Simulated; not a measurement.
The system is SiTe2.

```
Te Si
1.0
     3.80047    0.00000    0.00000
    -1.90024    3.29130    0.00000
     0.00000    0.00000    7.07909
Te Si
2 1
Direct
  0.66667 0.33333 0.22659
  0.33333 0.66667 0.77341
  0.00000 0.00000 0.00000
```

The cell comes from a database or a generator and needn't be the stable form of this composition.

Program: an electronic-structure code. Alike in all runs: cell as given.

Order these runs on this cell by their pressure, lowest first.
A. level PBE0+D4; potentials or basis built-in PAW; spin off; k mesh 4 × 4 × 2; cutoff (eV) 420; smearing fermi-dirac 0.1 eV; mesh quality coarse
B. level RPBE+D3(BJ); potentials or basis built-in PAW; spin off; k mesh 8 × 8 × 4; cutoff (eV) 420; smearing methfessel-paxton 0.15 eV; mesh quality not flagged
C. level BLYP+D3(BJ); potentials or basis NC; spin SOC, no magnetisation; k mesh 8 × 8 × 4; cutoff (eV) 1088; smearing fermi-dirac 0.05 eV; other keys scf.mixing.algorithm = broyden; scf.mixing.beta = 0.7; …; mesh quality not flagged

B (-11.0 GPa), A (-2.7 GPa), C (0.3 GPa).

Caveats: some runs use coarse meshes; the potentials were made for another functional, which shifts forces and pressure (some runs); the PAW data sets were made with another functional, which shifts forces and pressure a little (some runs); the thresholds are loose for stress (some runs).

Run times: 3 timed runs behind this (inputs of 3 atoms) took 5.4 s to 7.4 min of wall time each, on 2 threads of Arm Neoverse V1. The hosts were shared with other jobs. The program was a development build.
